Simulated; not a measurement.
**TiZnO3: structure and electronic properties**

The task, for TiZnO3: find the equilibrium cell.

Computed with an electronic-structure code (DFT PBE, scalar-relativistic, plane waves, PAW, unless a step's input says otherwise).

**Experimental background.**

From a printed reference work, textbook, for a bulk crystal of TiZnO3: lattice constant a 5.0796 Å; lattice constant c 13.9328 Å.

How close the calculation comes is told below.

## Step 1: The starting structure

Symmetry: R-3, No. 148, trigonal system. Conventional cell: a = 5.129 Å, b = 5.129 Å, c = 14.084 Å, α = 90.00°, β = 90.00°, γ = 120.00°. Around Ti (site symmetry 3) lie 6 O at 1.89 to 2.11 Å. Zn (site symmetry 3) has 6 O at 2.05 to 2.26 Å as nearest neighbours. Around O (site symmetry 1) lie 2 Ti at 1.89 to 2.11 Å and 2 Zn at 2.05 to 2.26 Å.

As a file:

```
Ti Zn O
1.0
     2.56460    1.48067    4.69462
    -2.56460    1.48067    4.69462
     0.00000   -2.96135    4.69462
Ti Zn O
2 2 6
Cartesian
  0.0000 0.0000 2.0506
  0.0000 0.0000 12.0332
  0.0000 0.0000 5.0797
  0.0000 0.0000 9.0042
  -0.8712 1.6469 5.9327
  -0.9906 -1.5779 5.9327
  1.8618 -0.0690 5.9327
  0.8712 -1.6469 8.1511
  -1.8618 0.0690 8.1511
  0.9906 1.5779 8.1511
```

The structure comes from the Materials Project (structure only).

## Step 2: A first look at the start

Input file input.yaml:

```yaml
crystal:
  lattice:
    - [2.5646001296, 1.4806725752, 4.6946236358]
    - [-2.5646001296, 1.4806725752, 4.6946236358]
    - [0.0, -2.9613451504, 4.6946236358]
  atoms:
    - { symbol: Ti, position: [0.145602, 0.145602, 0.145602] }
    - { symbol: Ti, position: [0.854398, 0.854398, 0.854398] }
    - { symbol: Zn, position: [0.360676, 0.360676, 0.360676] }
    - { symbol: Zn, position: [0.639324, 0.639324, 0.639324] }
    - { symbol: O, position: [0.436772, 0.77646, 0.0505] }
    - { symbol: O, position: [0.0505, 0.436772, 0.77646] }
    - { symbol: O, position: [0.77646, 0.0505, 0.436772] }
    - { symbol: O, position: [0.563228, 0.22354, 0.9495] }
    - { symbol: O, position: [0.22354, 0.9495, 0.563228] }
    - { symbol: O, position: [0.9495, 0.563228, 0.22354] }
basis:
  ecutwfc: 420
kpoints:
  mp_grid: { grid: [6, 6, 6] }
hamiltonian:
  xc: pbe
scf:
  occupations: { method: gaussian, width: 0.1 }
output:
  forces: true
  stress: true
  eigenvalues: true
```

The run is started by

```bash
dft run input.yaml --threads 4 --pin off --max-ram 10240MiB --backend cpu --events-out ev --progress --plain --runs-dir out
```

What it wrote:

```text
Warning: RAYON_NUM_THREADS=4 ignored (pool sized by the plan → 4); use --threads N
Engine: dft, x86_64-unknown-linux-gnu
Pseudopotentials: kind: paw
Pseudopotential: Ti, paw, valence charge 12, recommended cutoff 420 eV (normal), Ti.paw
Pseudopotential: Zn, paw, valence charge 12, recommended cutoff 420 eV (normal), Zn.paw
Pseudopotential: O, paw, valence charge 6, recommended cutoff 420 eV (normal), O.paw
Functional definition: PBE
  parameter kappa = 0.804
  parameter beta = 0.06672455060314922
  exchange = pbe_x(kappa = kappa, mu = beta*pi^2/3)
  correlation = pbe_c(beta = beta)
Crystal: 10 atoms, lattice volume = 106.962 Å³
Basis set: ecut = 420 eV, 2109 PW (Γ), exchange–correlation on 80×80×80 points (8 copies of the dense FFT grid, shifted against one another)
Bands: 52, of which v1, the nominal top of the filled ones, is band 42 counted from 1 (41 counted from 0)
Symmetry: 6 space group operations
Space group: R-3 (ITA 148), of the structure as read, at distance tolerance 4.7e-5 Å
k-points: 40 of 216
Non-local potential: Ti, projectors of the file, l = 0: 3, l = 1: 2, l = 2: 3, l = 3: 1
Non-local potential: Zn, projectors of the file, l = 0: 2, l = 1: 2, l = 2: 3, l = 3: 1
Non-local potential: O, projectors of the file, l = 0: 2, l = 1: 2, l = 2: 1
PAW form: soft (Blöchl's): semilocal exchange-correlation on the pseudo side does not see the compensation charge
PAW one-centre angular grid: Ti, 590 points (default); XC on 64 Gauss nodes
PAW one-centre angular grid: Zn, 590 points (default); XC on 64 Gauss nodes
PAW one-centre angular grid: O, 110 points (default); XC on 64 Gauss nodes
Initial density: superposition of atomic densities (neutral atoms: chi_scale 0, normalization atom), corrected by the library's trained network
Initial wavefunctions: pseudopotential atomic-orbital guess
Functional: x = pbe(κ = 0.804, μ = 0.2195149727645171), c = pbe(β = 0.06672455060314922)
SCF iter   1: F=—  HF=-15050.946293 eV  |F-HF|=—  |Δ(HF+E_count)|=         —  Δρ=3.30e-3  dr2=1.03e-2  ethr=1.77e-3  ⟨swp⟩=5.5  Hψ=8209  notcnv=0
preconditioner: auto → Resta (q_TF=auto, 2.621 Å⁻¹)  ε∞=10.0  [insulator: Δε(μ)=3.055 eV  Ē_g=9.890 eV  σ=0.100 eV  W_gap=1.00  n_scr=26 (ndim 8)  ℏωp=29.6 eV  f_vac=0.017  D(μ)=0.00/eV (n_scr^D=0)  ε∞_Penn≈10.0]
SCF iter   2: F=—  HF=-15050.946515 eV  |F-HF|=—  |Δ(HF+E_count)|=   2.22e-4  Δρ=1.86e-3  dr2=3.00e-3  ethr=1.23e-5  ⟨swp⟩=2.9  Hψ=4160  notcnv=0  defer=1
SCF iter   3: F=—  HF=-15050.946438 eV  |F-HF|=—  |Δ(HF+E_count)|=   7.70e-5  Δρ=8.77e-4  dr2=4.68e-4  ethr=3.57e-6  ⟨swp⟩=2.6  Hψ=3349  notcnv=0
automatic band count: iteration 3 solves 49 bands in place of 52: the levels show a gap, and the empty bands left out lie too high to hold charge; the band table lists the bands solved (type scf.n_extra_bands for more)
SCF iter   4: F=—  HF=-15050.946815 eV  |F-HF|=—  |Δ(HF+E_count)|=   3.77e-4  Δρ=1.42e-4  dr2=3.89e-5  ethr=5.57e-7  ⟨swp⟩=2.0  Hψ=3033  notcnv=0
SCF iter   5: F=—  HF=-15050.946817 eV  |F-HF|=—  |Δ(HF+E_count)|=   2.05e-6  Δρ=8.54e-5  dr2=8.38e-6  ethr=4.63e-8  ⟨swp⟩=2.0  Hψ=3039  notcnv=0
SCF iter   6: F=—  HF=-15050.946821 eV  |F-HF|=—  |Δ(HF+E_count)|=   4.20e-6  Δρ=6.17e-5  dr2=2.87e-6  ethr=9.98e-9  ⟨swp⟩=2.0  Hψ=3041  notcnv=0
SCF iter   7: F=—  HF=-15050.946820 eV  |F-HF|=—  |Δ(HF+E_count)|=   9.70e-7  Δρ=1.73e-5  dr2=3.47e-7  ethr=3.42e-9  ⟨swp⟩=2.0  Hψ=3041  notcnv=0
SCF iter   8: F=-15050.946820 eV  HF=-15050.946820 eV  |F-HF|=5.10e-9  |Δ(HF+E_count)|=   2.49e-7  Δρ=4.99e-6  dr2=3.86e-8  ethr=1.19e-10  ⟨swp⟩=7.8  Hψ=7801  notcnv=0
SCF 1 converged in 8 iterations: F = -15050.946820 eV  dr2 = 3.86e-8
SCF converged after 8 iterations
Free energy (F): -15050.946820 eV
Harris-Foulkes:  -15050.946820 eV  (|F-HF|=5.10e-9)
Internal energy: -15050.946820 eV  (E = F + TS)
E sigma→0 (E₀):  -15050.946820 eV
Fermi energy:    9.726051 eV
--- Per-component energies (eV) ---
  E_band       = -285.780526
  E_kinetic    = 1855.987966
  E_local      = -6814.406907  (includes V_loc(G=0)·N_el)
  E_nonlocal   = 1535.858775
  E_hartree    = 2705.941531
  E_xc         = -911.110955
  E_vxc        = -911.955580  (∫ρ·V_xc dr)
  E_paw        = -6706.871935  (= ΣΔE_a)
  E_vpaw       = -1363.156654  (= ΣTr[D̂ρ^β])
  E_aug_tail   = 0.014042  (compensation charges beyond the density's cutoff)
  E_ewald      = -6716.359338
  E_smearing   = -0.000000  (= −TS)
  E_closure    = 0.000000  (closes the sum)
  Σ components = -15050.946820   (vs F -15050.946820, Δ=0.00e0)
--- Forces (eV/Å), atoms counted from 1 ---
  atom   1  Ti     0.00000000    -0.00000000    -0.04787623
  atom   2  Ti     0.00000000     0.00000000     0.04787623
  atom   3  Zn     0.00000000     0.00000000     0.03843978
  atom   4  Zn    -0.00000000    -0.00000000    -0.03843978
  atom   5  O     -0.06083013    -0.01338315     0.05506693
  atom   6  O      0.04200521    -0.04598886     0.05506693
  atom   7  O      0.01882491     0.05937201     0.05506693
  atom   8  O      0.06083013     0.01338315    -0.05506693
  atom   9  O     -0.01882491    -0.05937201    -0.05506693
  atom  10  O     -0.04200521     0.04598886    -0.05506693
  max |Σ_I F_I| component: 2.08e-17 eV/Å
--- Stress (GPa, compression-positive) ---
       -1.325543      -0.000000       0.000000
        0.000000      -1.325543      -0.000000
        0.000000      -0.000000      -0.936357
  P = ⅓ Tr σ = -1.1958 GPa (-11.958 kbar)
--- Band table (eV; the first three rows and the last of 40) ---
  k-point 0: bands = ["-47.9146", "-47.8682", "-24.3128", "-24.3128", "-24.1851", "-24.1067", "-24.0878", "-24.0878", "-9.3924", "-8.0459", "-8.0459", "-7.9120", "-7.8576", "-7.8576", "2.7765", "3.3553", "3.3553", "3.3705", "3.3705", "3.7344", "3.8507", "3.8507", "3.8618", "3.8618", "4.0820", "4.6806", "4.8943", "4.8943", "5.3583", "5.3583", "5.4199", "5.8440", "5.8440", "6.1366", "6.3549", "6.8136", "6.8136", "7.7405", "7.7405", "7.7458", "8.0435", "8.0435", "11.5700", "11.9990", "11.9990", "12.0240", "12.1974", "12.1974", "12.9093"]
  k-point 1: bands = ["-47.9119", "-47.8709", "-24.3189", "-24.3055", "-24.1774", "-24.1259", "-24.0873", "-24.0791", "-9.2873", "-8.0937", "-8.0627", "-7.9713", "-7.8902", "-7.8224", "2.8285", "3.3314", "3.3568", "3.4125", "3.4777", "3.5612", "3.7661", "3.8329", "3.8994", "3.9378", "4.0872", "4.4986", "4.6023", "5.0464", "5.1608", "5.4083", "5.6469", "5.8273", "5.9138", "6.3570", "6.6466", "6.8365", "7.0012", "7.3020", "7.6122", "7.8304", "7.8974", "8.1287", "11.4905", "11.7977", "11.9989", "12.1246", "12.1984", "12.2082", "13.3770"]
  k-point 2: bands = ["-47.9048", "-47.8780", "-24.3300", "-24.2872", "-24.1618", "-24.1555", "-24.0929", "-24.0686", "-9.0058", "-8.2292", "-8.1706", "-8.0635", "-7.8931", "-7.7996", "2.9405", "3.2652", "3.3740", "3.4319", "3.4609", "3.5844", "3.7555", "3.8288", "3.8889", "3.9667", "4.0678", "4.3137", "4.3927", "4.9693", "5.2159", "5.5235", "5.5872", "5.8382", "6.1483", "6.3569", "6.7081", "7.0329", "7.1593", "7.3088", "7.5110", "7.7915", "7.8762", "8.0636", "11.3931", "11.5634", "11.8812", "12.0604", "12.2774", "12.3466", "13.8252"]
  k-point 39: bands = ["-47.9144", "-47.8683", "-24.3136", "-24.3136", "-24.1903", "-24.1032", "-24.0872", "-24.0872", "-8.9134", "-8.4934", "-8.0258", "-8.0258", "-7.8761", "-7.8761", "3.4447", "3.4447", "3.4516", "3.5286", "3.5344", "3.5344", "3.7045", "3.7045", "3.7281", "3.7281", "4.4904", "4.6249", "4.9508", "4.9508", "5.4177", "5.4177", "5.4896", "5.5256", "6.0488", "6.0488", "6.5342", "6.5342", "6.6553", "6.6622", "7.7419", "7.7419", "7.9459", "7.9459", "11.5853", "11.9079", "11.9079", "11.9899", "12.3181", "12.3181", "14.1282"]
```

Wall time 8 s (4 threads of Intel Xeon at 2.50GHz (Skylake/Cascade Lake), shared host); peak memory 0.6 GiB.

Read-out: pressure -1.2 GPa, largest force 0.08 eV/Å, gap on this mesh 3.09 eV.

(Continued in part 2 of 2.)
